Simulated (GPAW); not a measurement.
Input of a GPAW 26.7.0 run:

Contents of run.py:

```python
from ase.eos import EquationOfState
from ase.io import Trajectory
from ase.spacegroup import crystal
from ase.units import GPa
from gpaw import GPAW, PW

# Bi 4b
# Pr 4a
atoms = crystal(['Bi', 'Pr'],
                basis=[[0.5, 0.0, 0.0],
                       [0.0, 0.0, 0.0]],
                spacegroup=225, setting=1,  # Fm-3m
                cellpar=[6.448, 6.448, 6.448, 90.0, 90.0, 90.0],
                primitive_cell=True)
atoms.set_initial_magnetic_moments([0.0, 2.0])

traj = Trajectory('eos.traj', 'w')
volumes, energies = [], []
for x in [0.94, 0.96, 0.98, 1.0, 1.02, 1.04, 1.06]:
    a = atoms.copy()
    a.set_cell(atoms.cell * x**(1 / 3), scale_atoms=True)
    calc = GPAW(mode=PW(800),
                xc='PBE',
                kpts={'size': (5, 5, 5), 'gamma': True},
                occupations={'name': 'fermi-dirac', 'width': 0.05},
                nbands=28,
                convergence={'density': 1e-05, 'energy': 1e-05},
                maxiter=150,
                txt=f'eos-{x:.2f}.txt')
    a.calc = calc
    energies.append(a.get_potential_energy(force_consistent=True))
    volumes.append(a.get_volume())
    p = -a.get_stress()[:3].mean() / GPa
    calc.write(f'eos-{x:.2f}.gpw')
    traj.write(a)
    print(f'{x:.2f} {volumes[-1]:10.4f} A^3 {energies[-1]:14.6f} eV {p:9.3f} GPa', flush=True)

v0, e0, B = EquationOfState(volumes, energies, eos='birchmurnaghan').fit()
print(f'V0 = {v0:.4f} A^3, E0 = {e0:.6f} eV, B0 = {B / GPa:.2f} GPa')
```

Potentials or basis: GPAW PAW data sets (gpaw-data 1.2.1), pw.

Launch:

```sh
$ OMP_NUM_THREADS=1 python run.py
```

Task: What does it give for the bulk modulus?

Result: 42 GPa.

Task: Predict the pressure derivative of the bulk modulus.

Result: 3.9.

Task: Estimate the equilibrium volume.

Result: 34.97 Å³/atom.

Energy against volume, from the lowest point:
```
volume (Å³/atom)  energy (meV/atom)
          31.500              53.49
          32.170              33.61
          32.841              18.75
          33.511               8.45
          34.181               2.32
          34.851               0.00
          35.521               1.04
```

Caveat: one-centre terms of the f shell are cut off; the magnetic or orbital state may not be the lowest; without U or exact exchange the f levels are misplaced, which can close gaps and shift moments and volumes. PBE usually gives volumes a little too large and moduli too small.

The PBE equation of state behind this (2 atoms in its input) took 6.5 min on one thread of Intel Xeon Platinum 8488C (Sapphire Rapids). The host was shared with other jobs, which can slow a run.
